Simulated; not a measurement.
CrTe2:

```
Te Cr
1.0
     3.86326    0.00000    0.00000
    -1.93163    3.34568    0.00000
     0.00000    0.00000    6.19955
Te Cr
2 1
Direct
  0.66667 0.33333 0.74788
  0.33333 0.66667 0.25212
  0.00000 0.00000 0.50000
```

The cell is a database's computed one.

Base run:

| Item | Value |
| --- | --- |
| Program | unnamed code |
| Functional | PBEsol |
| Potentials or basis | built-in PAW |
| Cutoff | 420 eV |
| Density cutoff | 1680 eV |
| k mesh | 8 × 8 × 5 |
| Occupations | fermi-dirac, width 0.05 eV |
| Spin | collinear spin, ferromagnetic start |
| Starting moments | [0.0, 0.0, 3.0] μB |
| Hubbard terms | Cr d U = 1 eV |

Its results: band gap on the k mesh none (metal or under the smearing width); pressure -2.8 GPa; net moment 2.57 μB per cell; site moments Te -0.18; Cr +2.92 μB; largest force 0.139 eV/Å.

Problem. After a change of settings the same cell gave: band gap on the k mesh none (metal or under the smearing width); pressure -1.7 GPa; net moment 2.63 μB per cell; site moments Te -0.22; Cr +3.09 μB; largest force 0.011 eV/Å. Which change was it?
A. functional from PBEsol to BLYP; hubbard terms from Cr d U = 1 eV to none; hubbard projectors from ortho-atomic (the default) to none
B. hubbard terms from Cr d U = 1 eV to Cr d U = 2 eV
C. hubbard terms from Cr d U = 1 eV to Cr d U = 8 eV
D. hubbard terms from Cr d U = 1 eV to none; hubbard projectors from ortho-atomic (the default) to none

Solution. B.

Caveats: the magnetic or orbital state may not be the lowest; this functional lacks dispersion, which binds the layers, so the pressure and a relaxed spacing across them are unreliable; a cell with one magnetic atom can't hold antiferromagnetic order, which such compounds often take; the PAW data sets come from PBE, with cores solved anew for the run's functional, which leaves a small shift of forces and pressure; the U is typed as a test and isn't derived for this compound.

Not every run made on this cell is shown here.

Wall-clock times with 3 atoms in the input: LDA band structure, 5.3 s; PBEsol+U band structure (7 runs), 12 s to 2.2 min each; PBEsol band structure, 15 s; BLYP band structure, 22 s. They ran on 2 threads of various AMD EPYC, Arm Neoverse and Intel Xeon processors. Launch command: `dft run input.yaml --threads 2 --pin off --max-ram 5632MiB --backend cpu --events-out ev --progress --plain --runs-dir out`. This isn't a like-for-like benchmark. The hosts were shared, and the program was a development build.
